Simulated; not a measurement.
# ZnCdSe2: properties at the relaxed cell

An exercise on one series of results from a longer session: the logs are not shown, and one member is left open.

Computed with an electronic-structure code (DFT PBE, scalar-relativistic, plane waves, PAW, unless a step's input says otherwise).

1 further run of the same task is left out (set aside as unsound or not needed).

**Starting point**

The structure is trigonal, space group R3m (No. 160). The conventional cell has a = 4.208 Å, b = 4.208 Å, c = 20.786 Å, α = 90.00°, β = 90.00°, γ = 120.00°. Zn (site symmetry 3m) has 4 Se at 2.47 to 2.54 Å as nearest neighbours. Cd (site symmetry 3m) is surrounded by 4 Se at 2.64 to 2.67 Å. Around Se (site symmetry 3m) lie 3 Zn at 2.54 Å and 1 Cd at 2.67 Å. Around Se (site symmetry 3m) lie 1 Zn at 2.47 Å and 3 Cd at 2.64 Å.

As a file:

```
Zn Cd Se
1.0
     2.10403    1.21476    6.92853
    -2.10403    1.21476    6.92853
     0.00000   -2.42952    6.92853
Zn Cd Se
1 1 2
Direct
  0.49965 0.49965 0.49965
  0.00158 0.00158 0.00158
  0.13009 0.13009 0.13009
  0.61868 0.61868 0.61868
```

It goes back to an entry of the Materials Project, which need not be the stable form.

It is the result of an earlier relaxation at this level (volume 26.56 Å³/atom; gap on the mesh: 0.61 eV).

The first run:

Contents of input.yaml:

```yaml
crystal:
  lattice:
    - [2.1040262462, 1.2147601196, 6.9285323785]
    - [-2.1040262462, 1.2147601196, 6.9285323785]
    - [0.0, -2.4295202392, 6.9285323785]
  atoms:
    - { symbol: Zn, position: [0.4996535359, 0.4996535359, 0.4996535359] }
    - { symbol: Cd, position: [0.0015802941, 0.0015802941, 0.0015802941] }
    - { symbol: Se, position: [0.1300869351, 0.1300869351, 0.1300869351] }
    - { symbol: Se, position: [0.618679235, 0.618679235, 0.618679235] }
basis:
  ecutwfc: 500
kpoints:
  mp_grid: { grid: [9, 9, 9] }
  band_path:
    path:
      - [[0.0, 0.0, 0.0], [-0.5, -0.5, -0.5], [-0.5, -0.18715975, -0.81284025]]
      - [[-0.18715975, 0.18715975, -0.5], [0.0, 0.0, -0.5], [0.0, 0.0, 0.0], [0.0, 0.34357987, -0.34357987]]
      - [[-0.34357987, 0.0, -0.65642013], [-0.5, 0.0, -0.5], [0.0, 0.0, 0.0]]
    npoints: 14
hamiltonian:
  xc: r2scan
scf:
  occupations: { method: gaussian, width: 0.02 }
  n_extra_bands: 10
output:
  forces: true
  stress: true
  eigenvalues: true
  populations: true
  dos: { projected: true, de: 0.02, nscf_kmesh: { grid: [14, 14, 14] } }
  bader: true
  write_density: true
  write_potential: true
  elf: true
  volumetric_format: npy
```

Command:

```bash
$ dft run input.yaml --threads 1 --pin off --max-ram 2560MiB --backend cpu --events-out ev --progress --plain --runs-dir out
```

Among the steps run: Level of theory: r2SCAN; Seeking the band edges over the whole zone (r2SCAN); Levels beside the edges (r2SCAN); The same geometry with PBE with spin-orbit coupling; Seeking the band edges over the whole zone (PBE with spin-orbit coupling); Levels beside the edges (PBE with spin-orbit coupling); The same geometry with LDA.

One of the session's tables, all rows but one given; the rest of the session is left out.

```
                       level  gap (eV)  pressure (GPa)
                         PBE      0.61             0.0
                      r2SCAN         ?               ?
PBE with spin-orbit coupling      0.49             0.0
                         LDA      0.36            -4.7
```

Estimate the missing values for r2SCAN.

**Answer.** gap (eV): 1.11; pressure (GPa): -1.8. In the column «gap (eV)» it is the highest.

All at the geometry relaxed with the first. The spin-orbit run may use another mesh or path, so its gap and time are not quite like for like.

Time and hardware: 8 of the runs behind this (inputs of 4 atoms) took 2.6 s to 3.6 min of wall time each (median 97 s), on one thread of Intel Xeon 6975P-C (Granite Rapids). Among them: LDA single point, 94 s; PBE single point with spin-orbit coupling, 2.4 min; r2SCAN single point, 3.6 min. The times give a sense of scale, and aren't a controlled comparison. The hosts were shared with other jobs. The program was a development build.
